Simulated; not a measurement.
Here is a calculation.

The input input.yaml:

```yaml
crystal:
  lattice:
    - [0.0, 3.5495, 3.5495]
    - [3.5495, 0.0, 3.5495]
    - [3.5495, 3.5495, 0.0]
  atoms:
    - { symbol: Yb, position: [0.75, 0.75, 0.75], spin: 1.0 }
    - { symbol: Yb, position: [0.5, 0.5, 0.5], spin: 1.0 }
    - { symbol: Ni, position: [0.125, 0.625, 0.125], spin: 1.0 }
    - { symbol: Ni, position: [0.125, 0.125, 0.625], spin: 1.0 }
    - { symbol: Ni, position: [0.625, 0.125, 0.125], spin: 1.0 }
    - { symbol: Ni, position: [0.125, 0.125, 0.125], spin: 1.0 }
hamiltonian:
  xc: r2scan
  pseudopotentials: { kind: paw }
magnetization:
  spin_polarized: true
kpoints:
  mp_grid: { grid: [7, 7, 7] }
  band_path:
    path:
      - [[0.0, 0.0, 0.0], [0.5, 0.0, 0.5], [0.5, 0.25, 0.75], [0.375, 0.375, 0.75], [0.0, 0.0, 0.0], [0.5, 0.5, 0.5], [0.625, 0.25, 0.625], [0.5, 0.25, 0.75], [0.5, 0.5, 0.5], [0.375, 0.375, 0.75]]
      - [[0.625, 0.25, 0.625], [0.5, 0.0, 0.5]]
    npoints: 14
scf:
  occupations: { method: fermi_dirac, width: 0.05 }
  n_extra_bands: 15
output:
  forces: true
  stress: true
  eigenvalues: true
  fatbands: false
  write_density: true
  write_potential: true
  elf: true
  volumetric_format: npy
```

Potentials or basis: built-in PAW.

Command:

```console
$ dft run input.yaml --threads 2 --pin off --max-ram 5632MiB --backend cpu --events-out ev --progress --plain --runs-dir out
```

**Question.** Estimate the site moments.

**Answer.** Yb +0.21; Ni +0.26 μB.

**Question.** Predict the band gap on the k mesh.

**Answer.** None (metal or under the smearing width).

**Question.** Estimate the pressure.

**Answer.** -2.3 GPa.

**Question.** Predict the absolute moment.

**Answer.** 1.86 μB per cell.

Levels at the corners of the path, in eV from the Fermi level:
Spin up:
```tsv
point	band 57	band 58	band 59	band 60	band 61	band 62	band 63	band 64	band 65	band 66
Γ	-0.20	-0.20	-0.20	-0.10	-0.10	0.50	0.50	0.50	0.89	2.73
X	-0.49	-0.49	-0.44	-0.44	0.31	0.31	1.60	1.60	3.38	3.38
W	-0.46	-0.46	-0.45	-0.45	-0.03	-0.03	2.35	2.35	2.98	2.98
K	-0.48	-0.48	-0.47	-0.44	-0.24	0.76	1.45	2.57	3.02	3.07
Γ	-0.20	-0.20	-0.20	-0.10	-0.10	0.50	0.50	0.50	0.89	2.73
L	-0.47	-0.45	-0.45	-0.20	1.14	1.44	1.44	1.76	1.76	2.72
U	-0.48	-0.48	-0.47	-0.44	-0.24	0.76	1.45	2.57	3.02	3.07
W	-0.46	-0.46	-0.45	-0.45	-0.03	-0.03	2.35	2.35	2.98	2.98
L	-0.47	-0.45	-0.45	-0.20	1.14	1.44	1.44	1.76	1.76	2.72
K	-0.48	-0.48	-0.47	-0.44	-0.24	0.76	1.45	2.57	3.02	3.07
U	-0.48	-0.48	-0.47	-0.44	-0.24	0.76	1.45	2.57	3.02	3.07
X	-0.49	-0.49	-0.44	-0.44	0.31	0.31	1.60	1.60	3.38	3.38
```
Spin down:
```tsv
point	band 58	band 59	band 60	band 61	band 62	band 63
Γ	-0.20	0.41	0.41	0.41	0.41	0.41
X	-0.23	-0.22	-0.22	0.44	0.44	1.86
W	-0.17	-0.12	-0.12	0.20	0.20	2.47
K	-0.18	-0.17	-0.15	0.03	0.83	1.71
Γ	-0.20	0.41	0.41	0.41	0.41	0.41
L	-0.13	-0.11	0.41	1.18	1.71	1.71
U	-0.18	-0.17	-0.15	0.03	0.83	1.71
W	-0.17	-0.12	-0.12	0.20	0.20	2.47
L	-0.13	-0.11	0.41	1.18	1.71	1.71
K	-0.18	-0.17	-0.15	0.03	0.83	1.71
U	-0.18	-0.17	-0.15	0.03	0.83	1.71
X	-0.23	-0.22	-0.22	0.44	0.44	1.86
```

Caveat: the magnetic or orbital state may not be the lowest; spin-orbit coupling is left out, which moves the levels of the heavy elements; without U or exact exchange the f levels are misplaced, which can close gaps and shift moments and volumes; the PAW data sets come from PBE, with cores solved anew for the run's functional, which leaves a small shift of forces and pressure. The state reached can hang on the start; a lower one may exist.

Run time: the r2SCAN band structure behind this (6 atoms in its input) took 2.2 min of wall time on 2 threads of Arm Neoverse V2, with a peak memory of 1.4 GiB. The host was shared, so the time is rough. The program was a development build.
